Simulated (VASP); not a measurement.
Write the native input for VASP 6.6.1 that does the following.

* Task: single point
* Functional: PBE
* Potentials or basis: VASP PAW PBE potentials, release 64 (Bi_d, Se)
* Cutoff: 520 eV
* k mesh: 12 × 12 × 12
* Occupations: gaussian, width 0.1 eV
* Spin: no spin polarisation
* Dipole correction: no
* Further INCAR settings: ALGO = Normal; EDIFF = 1e-06; NBANDS = 18

The structure of BiSe lies in POSCAR:

```
BiSe
1.0
    0.0000000000      3.0800590000      3.0800590000
    3.0800590000      0.0000000000      3.0800590000
    3.0800590000      3.0800590000      0.0000000000
Bi Se
1 1
Direct
    0.0000000000      0.0000000000      0.0000000000
    0.5000000000      0.5000000000      0.5000000000
```

Measurements of this composition are mostly on another form, of space group No. 164.

These files were run (other wordings do the same):

INCAR

```
SYSTEM = BiSe
  PREC = Accurate
  ENCUT = 520
  EDIFF = 1E-6
  ISMEAR = 0
  SIGMA = 0.1
  LREAL = .False.
  LASPH = .True.
  NELM = 100
  ALGO = Normal
  ISIF = 2
  LWAVE = .False.
  LCHARG = .False.
  GGA = PE
  NBANDS = 18
```

KPOINTS

```
Automatic mesh
0
Gamma
  12 12 12
  0 0 0
```

Potentials or basis: VASP PAW PBE potentials, release 64 (Bi_d, Se).

Launch:

```console
$ cat potpaw_PBE.64/Bi_d/POTCAR potpaw_PBE.64/Se/POTCAR > POTCAR
$ mpirun -np 1 vasp_std > vasp.out
```

Results of the run:

| Quantity | Value |
| --- | --- |
| Pressure | 0.0 GPa |
| Band gap on the k mesh | none (metal or under the smearing width) |

Caveat: spin-orbit coupling is left out, which moves the levels of the heavy elements.

Run time: 39 s on 1 thread of Intel(R) Xeon(R) Platinum 8488C (Sapphire Rapids) (shared host), peak memory 0.22 GiB.
